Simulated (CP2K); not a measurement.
ZnAg under changes of volume

One of the cells (15.717 Å³/atom); the others are scaled copies at fixed shape and fractional positions:

```
Ag Zn
1.0
     3.15600    0.00000    0.00000
     0.00000    3.15600    0.00000
     0.00000    0.00000    3.15600
Ag Zn
1 1
Direct
  0.00000 0.00000 0.00000
  0.50000 0.50000 0.50000
```

```yaml
Program: CP2K 2026.2
Functional: PBE
Potentials_or_basis: POTENTIAL_UZH Ag GTH-PBE-q11, Zn GTH-PBE-q12; TZVP-MOLOPT-PBE-GTH basis
Density_cutoff: 6123 eV
k_mesh: 8 × 8 × 8
Occupations: fermi-dirac, width 0.05 eV
Spin: no spin polarisation
```

| volume (Å³/atom) | energy over the lowest point (meV/atom) | pressure (GPa) |
| --- | --- | --- |
| 14.774 | 47.92 | 10.7 |
| 15.089 | 29.74 | 7.8 |
| 15.403 | 12.08 | 5.3 |
| 15.717 | ? | ? |
| 16.032 | 0.12 | 0.9 |
| 16.346 | 0.00 | -0.8 |
| 16.660 | 3.19 | -2.4 |

Q: What does the run at 15.717 Å³/atom give?

A: Energy over the lowest point 3.98 meV/atom; pressure 3.0 GPa.

Worked out: A Birch-Murnaghan fit of order 3 (a polynomial in V^(-2/3)) to the other rows has its minimum at 16.20 Å³/atom with B0 = V·E''(V) = 108 GPa and B' = 3.8. It gives 4.34 meV/atom at 15.717 Å³/atom, against the run's 3.98, and -dE/dV = 3.5 GPa, against 3.0.

Energies are extrapolated to zero smearing.

Caveats: the basis of atomic orbitals isn't converged, which shifts pressures, moduli and gaps.

Timing: 7 timed runs behind this (PBE single point; inputs of 2 atoms) took 86 s to 2.2 min of wall time each (median 99 s), on one thread of Arm Neoverse V2. Launch command: `OMP_NUM_THREADS=1 cp2k.psmp -i znag_eos.inp -o znag_eos.out`. The hosts were shared, so the times are rough.
